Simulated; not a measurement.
# AlGa$_{3}$N$_{4}$: how the energy converges with the cutoff

AlGa$_{3}$N$_{4}$, P-43m, a = 4.472 Å. The structure is a Materials Project entry; whether it is the stable form wasn't checked. The program: PBE, PAW, cutoff varied, Γ-centred 6×6×6 mesh on 8 atoms, Gaussian smearing 0.02 eV; no spin polarisation. Single points at one geometry, the cutoff alone changed; ΔE is the energy at zero smearing over the run at 850 eV (runs within 0.3 meV/atom of it are left out). The runs up to 380 eV lie under the cutoff recommended for these PAW datasets.

| cutoff (eV) | ΔE (meV/atom) |
| --- | --- |
| 150 | ? |
| 200 | 4901.29 |
| 250 | 985.73 |
| 300 | 171.22 |
| 350 | 35.71 |
| 380 | 14.16 |
| 420 | 3.59 |
| 460 | 1.01 |
| 520 | 0.41 |

**Question.** Assume ΔE falls exponentially with the cutoff, fit y = ln ΔE against x, the cutoff in eV, to the other rows, and predict the missing value.

**Answer.** y = 8.497, 6.893, 5.143, 3.575, 2.650, 1.278, 0.010, -0.892. Means x = 360.0, y = 3.3942; Σ(Δx)² = 81000, ΣΔxΔy = -2474; the slope is their ratio. y = 14.39 − 0.03054 x, a factor of ten per 75 eV. At 150 eV this gives ΔE = 18196.78 meV/atom. The run gave 18705.34, a ratio of 0.97. Between neighbouring rows the decay runs from a factor of ten per 66 eV to one per 153 eV, so one exponential is only a rough guide. The fast fall gives way to a slow tail, so a fit to low cutoffs promises convergence too early.

Run times: 12 of the runs behind this (PBE single point; inputs of 8 atoms) took 2 to 7.2 s of wall time each (median 2.7 s), on 2 threads of Intel Xeon at 2.7 GHz. Launch command: `dft run input.yaml --threads 2 --pin off --max-ram 5120MiB --backend cpu --events-out ev --progress --plain --runs-dir out`. The hosts were shared with other jobs. The program was a development build.
